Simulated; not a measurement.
The system is Y.

```xyz
2
Lattice="3.6474 0.0000 0.0000 -1.8237 3.1587 0.0000 0.0000 0.0000 5.7306" Properties=species:S:1:pos:R:3 pbc="T T T"
Y     1.8237    1.0529    4.2980
Y     0.0000    2.1058    1.4326
```

Base run:

| Property | Result |
| --- | --- |
| Program | unnamed code |
| Functional | LDA |
| Potentials or basis | all-electron LAPW, scalar-relativistic |
| Cutoff | 133 eV |
| Density cutoff | 532 eV |
| Basis error allowed | 0.001 eV/atom |
| k mesh | 8 × 8 × 5 |
| Occupations | fermi-dirac, width 0.05 eV |
| Spin | no spin polarisation |

Its results: pressure -3.8 GPa.

**Question.** After a change of settings the same cell gave: pressure 0.7 GPa. Which change was it?
A. functional from LDA to r2SCAN
B. functional from LDA to PBEsol; potentials or basis from all-electron LAPW, scalar-relativistic to all-electron LAPW, non-relativistic
C. functional from LDA to PBEsol
D. functional from LDA to PBEsol; potentials or basis from all-electron LAPW, scalar-relativistic to all-electron PAW datasets made for the crystal

**Answer.** A.

Not every run made on this cell is shown here.

Timing: 9 timed runs behind this (inputs of 2 atoms) needed 5.4 to 41 s of wall time each (median 7.4 s), on one thread of various Arm Neoverse and Intel Xeon processors. The hosts were shared with other jobs. The program was a development build.
